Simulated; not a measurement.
Runs of the program on EuZn2P2. The structure is trigonal, space group P-3m1 (No. 164). Conventional cell: a = 4.064 Å, b = 4.064 Å, c = 6.911 Å, α = 90.00°, β = 90.00°, γ = 120.00°. Eu (site symmetry -3m) is surrounded by 6 P at 3.00 Å. Zn (site symmetry 3m) has 4 P at 2.44 to 2.51 Å as nearest neighbours. P (site symmetry 3m) has 4 Zn at 2.44 to 2.51 Å as nearest neighbours. The cell is a database's computed one.

| spin | fixed moment (μB) | pressure (GPa) | moment (μB) | largest force (eV/Å) |
| --- | --- | --- | --- | --- |
| collinear, program default start | 0.0 | (a) | 0.00 | 0.40 |
| collinear, ferromagnetic start | 8.8 | -2.6 | 8.80 | 0.50 |
| collinear, ferromagnetic start | 14.0 | 11.8 | 14.00 | 0.52 |
| collinear, ferromagnetic start | 3.5 | -4.1 | 3.50 | (b) |
| collinear, ferromagnetic start | 5.2 | -4.3 | 5.20 | 0.15 |

Alike in all rows: task single point; level PBEsol; potentials or basis built-in PAW; cell as given; k mesh 6 × 6 × 4; cutoff (eV) 420; smearing fermi-dirac 0.05 eV.

Fill in the values left out.

(a) -5.9; (b) 0.23.

Caveats: the total moment is fixed, so each spin has its own Fermi level; the PAW data sets come from PBE, with cores solved anew for the run's functional, which leaves a small shift of forces and pressure; the thresholds are loose for stress; a cell with one magnetic atom can't hold antiferromagnetic order, which such compounds often take (some runs).

Time and hardware: 5 timed runs behind this (PBEsol single point; inputs of 5 atoms) took 7.1 to 11 s of wall time each (median 9.1 s), on 2 threads of Arm Neoverse V2. Launch command: `dft run input.yaml --threads 2 --pin off --max-ram 5632MiB --backend cpu --events-out ev --progress --plain --runs-dir out`. The hosts were shared with other jobs. The program was a development build.
